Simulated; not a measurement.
**AlP: ab initio molecular dynamics**

Computed with DFT PBE, scalar-relativistic, plane waves, PAW. The runs took a 420 eV cutoff, a shifted (0.5, 0.5, 0.5 steps) 2×2×2 mesh and Fermi–Dirac smearing (0.039 eV). The mesh is coarse. No spin polarisation.

16 atoms, starting at 1.01 times the perfect crystal's volume (space group F-43m, the cell as given, not relaxed at this level); Langevin thermostat at 450 K (friction 0.02 fs⁻¹), fixed cell; 30 steps of 12 fs. The run is short and not equilibrated. The time step is too long for these atoms, so the motion is inaccurate.

First frame:

```xyz
16
Lattice="-5.4691 5.4691 0.0000 -5.4691 0.0000 5.4691 0.0000 5.4691 5.4691" Properties=species:S:1:pos:R:3 pbc="T T T"
Al    0.0000    0.0000    0.0000
Al   -2.7346    2.7346    0.0000
Al   -2.7346    0.0000    2.7346
Al    0.0000    2.7346    2.7346
Al   -5.4691    2.7346    2.7346
Al   -2.7346    5.4691    2.7346
Al   -2.7346    2.7346    5.4691
Al   -5.4691    5.4691    5.4691
P    -6.8364    4.1018    4.1018
P    -4.1018    1.3673    4.1018
P    -4.1018    4.1018    1.3673
P    -6.8364    6.8364    6.8364
P    -1.3673    1.3673    1.3673
P    -4.1018    4.1018    6.8364
P    -4.1018    6.8364    4.1018
P    -1.3673    4.1018    4.1018
```

| Property | Result |
| --- | --- |
| Mean temperature over the second half | 387 K |
| Mean pressure over the second half (kinetic part included) | 2.0 GPa |
| Mean potential energy above the perfect crystal (as given, at volume ratio 1; besides heat the difference comes from the crystal's own pressure of 2.7 GPa; its own run had another smearing, without effect beside its gap) | 52 meV/atom |
| Mean-square drift of Al from first to last step (mean shift of all atoms removed) | 0.02 Å² |
| Mean-square drift of P from first to last step (mean shift of all atoms removed) | 0.02 Å² |

Pair distribution functions g(r), second half of the run, up to half the cell's height:

| r (Å) | Al-P |
| --- | --- |
| 2.05 | 0.0 |
| 2.15 | 0.1 |
| 2.25 | 3.6 |
| 2.35 | 12.0 |
| 2.45 | 6.9 |
| 2.55 | 0.7 |
| 2.65 | 0.0 |
| 2.75 | 0.0 |
| 2.85 | 0.0 |
| 2.95 | 0.0 |
| 3.05 | 0.0 |

Along the run (potential energy from its first value; pressure with the kinetic part):

| t (fs) | T (K) | ΔE_pot (meV/atom) | P (GPa) |
| --- | --- | --- | --- |
| 0.0 | 422 | 0.0 | 2.1 |
| 12.0 | 286 | 19.8 | 2.2 |
| 24.0 | 267 | 31.0 | 2.1 |
| 36.0 | 343 | 31.9 | 1.9 |
| 48.0 | 254 | 46.7 | 1.9 |
| 60.0 | 279 | 52.2 | 1.9 |
| 72.0 | 330 | 48.5 | 1.8 |
| 84.0 | 242 | 52.3 | 1.6 |
| 96.0 | 303 | 53.0 | 1.7 |
| 108.0 | 352 | 54.9 | 2.0 |
| 120.0 | 435 | 50.0 | 2.2 |
| 132.0 | 426 | 53.5 | 2.3 |
| 144.0 | 417 | 70.3 | 2.5 |
| 156.0 | 487 | 63.8 | 2.3 |
| 168.0 | 406 | 60.1 | 1.8 |
| 180.0 | 304 | 71.4 | 1.8 |
| 192.0 | 553 | 53.9 | 1.8 |
| 204.0 | 293 | 68.1 | 2.0 |
| 216.0 | 533 | 46.5 | 2.2 |
| 228.0 | 454 | 46.2 | 2.2 |
| 240.0 | 312 | 60.0 | 2.2 |
| 252.0 | 436 | 55.6 | 2.1 |
| 264.0 | 369 | 54.1 | 2.0 |
| 276.0 | 345 | 58.7 | 1.9 |
| 288.0 | 322 | 60.7 | 1.9 |
| 300.0 | 275 | 57.9 | 2.0 |
| 312.0 | 365 | 40.1 | 1.9 |
| 324.0 | 375 | 34.0 | 1.9 |
| 336.0 | 381 | 64.4 | 2.3 |
| 348.0 | 425 | 62.7 | 2.4 |
| 360.0 | 446 | 39.4 | 2.2 |

Wall times with 16 atoms in the input: PBE single point, 1 s; PBE dynamics run, 27 s. They ran on 4 threads (processor not recorded). Launch command: `dft run input.yaml --threads 4 --pin off --max-ram 5120MiB --backend cpu --events-out ev --progress --plain --runs-dir out`. The times give a sense of scale, and aren't a controlled comparison. The program was a development build.
